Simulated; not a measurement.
# LaNi4B (P6/mmm): equation of state

One table from this session's results is given with a row withheld; the runs are named, their logs left out.

Program: an electronic-structure code. Level of theory: DFT PBE, scalar-relativistic, plane waves, PAW. These are calculated values, not measurements.

1 further run of the same task is left out (set aside as unsound or not needed).

## The system as given

The structure is hexagonal, space group P6/mmm (No. 191). Conventional cell: a = 5.107 Å, b = 5.107 Å, c = 7.015 Å, α = 90.00°, β = 90.00°, γ = 120.00°. La (site symmetry 6/mmm) has 12 Ni at 2.93 Å and 6 B at 2.95 Å as nearest neighbours. La (site symmetry 6/mmm) has 18 Ni at 2.95 to 3.29 Å as nearest neighbours. Around Ni (site symmetry 2mm) lie 2 B at 2.06 Å. Ni (site symmetry -6m2) has 6 Ni at 2.54 Å as nearest neighbours. B (site symmetry -6m2) is surrounded by 6 Ni at 2.06 Å and 3 La at 2.95 Å.

Structure file:

```
La Ni B
1.0
     5.10663    0.00000    0.00000
    -2.55331    4.42247    0.00000
     0.00000    0.00000    7.01468
La Ni B
2 8 2
Direct
  0.00000 0.00000 0.50000
  0.00000 0.00000 0.00000
  0.50000 0.00000 0.29512
  0.50000 0.50000 0.29512
  0.00000 0.50000 0.29512
  0.00000 0.50000 0.70488
  0.50000 0.50000 0.70488
  0.50000 0.00000 0.70488
  0.33333 0.66667 0.00000
  0.66667 0.33333 0.00000
  0.33333 0.66667 0.50000
  0.66667 0.33333 0.50000
```

This cell comes from an earlier session at PBE: 13.202 Å³/atom at 0.03 GPa, on a 6×6×4 mesh.

Volume factors to run: 0.980, 1.020, 0.960, 1.040, 1.070, 1.100, 0.945.

Set-up of the first run:

The input, input.yaml:

```yaml
crystal:
  lattice:
    - [5.0723528956, 0.0, 0.0]
    - [-2.5361764478, 4.3927864645, 0.0]
    - [0.0, 0.0, 6.9676050555]
  atoms:
    - { symbol: La, position: [0.0, 0.0, 0.5] }
    - { symbol: La, position: [0.0, 0.0, 0.0] }
    - { symbol: Ni, position: [0.5, 0.0, 0.2951188417], spin: 0.05 }
    - { symbol: Ni, position: [0.5, 0.5, 0.2951188417], spin: 0.05 }
    - { symbol: Ni, position: [0.0, 0.5, 0.2951188417], spin: 0.05 }
    - { symbol: Ni, position: [0.0, 0.5, 0.7048811583], spin: 0.05 }
    - { symbol: Ni, position: [0.5, 0.5, 0.7048811583], spin: 0.05 }
    - { symbol: Ni, position: [0.5, 0.0, 0.7048811583], spin: 0.05 }
    - { symbol: Ni, position: [0.3333333333, 0.6666666667, 0.0], spin: 0.05 }
    - { symbol: Ni, position: [0.6666666667, 0.3333333333, 0.0], spin: 0.05 }
    - { symbol: B, position: [0.3333333333, 0.6666666667, 0.5] }
    - { symbol: B, position: [0.6666666667, 0.3333333333, 0.5] }
basis:
  ecutwfc: 420
  ecutrho_ratio: 4
kpoints:
  mp_grid: { grid: [6, 6, 4] }
hamiltonian:
  xc: pbe
scf:
  occupations: { method: gaussian, width: 0.05 }
output:
  forces: true
  stress: true
  eigenvalues: true
  populations: true
magnetization:
  spin_polarized: true
relax:
  f_tol: 0.01
  max_steps: 40
  cell: { stress_tol: 0.1, fix: [volume] }
```

The run is started by

```
> dft run input.yaml --threads 4 --pin off --max-ram 8192MiB --backend cpu --events-out ev --progress --plain --runs-dir out
```

Among the steps run: Volume × 0.980; Scaling the volume by 1.020; At 0.960 of the relaxed volume; Scaling the volume by 1.040; At 1.070 of the relaxed volume; At 1.100 of the relaxed volume; Scaling the volume by 0.945.

One of the session's tables, all rows but one given; the rest of the session is left out.

It belongs to the step «Energy and pressure against volume». 

```
volume (Å³/atom)  energy (meV/atom)  pressure (GPa)
          12.475              19.72            9.18
          12.674              10.13            6.39
          12.938               2.46            3.03
          13.202               0.00            0.03
          13.466               2.20           -2.64
          13.730                  ?               ?
          14.126              24.90           -8.09
          14.522              48.20          -10.66
```

Q: Estimate the row for volume (Å³/atom) = 13.730 from the others.

Worked estimate for «energy (meV/atom)». A straight line through the neighbours (13.466, 2.20) and (14.126, 24.90) gives 2.20 + (24.90 − 2.20) × (13.730 − 13.466) / (14.126 − 13.466) = 11.28; a parabola fitted to 4 rows on both sides gives 8.78.

The run gave: energy (meV/atom): 8.56; pressure (GPa): -5.01. In «energy (meV/atom)» the line misses by +2.72 and the parabola by +0.22.

To keep in mind: Warnings in the runs' records: seeded moment not kept, stability check not made.

Cost: 8 of the runs behind this (inputs of 12 atoms) took 45 to 61 s of wall time each (median 53 s), on 4 threads of Intel Xeon 6975P-C (Granite Rapids). The hosts were shared, and the program was a development build.
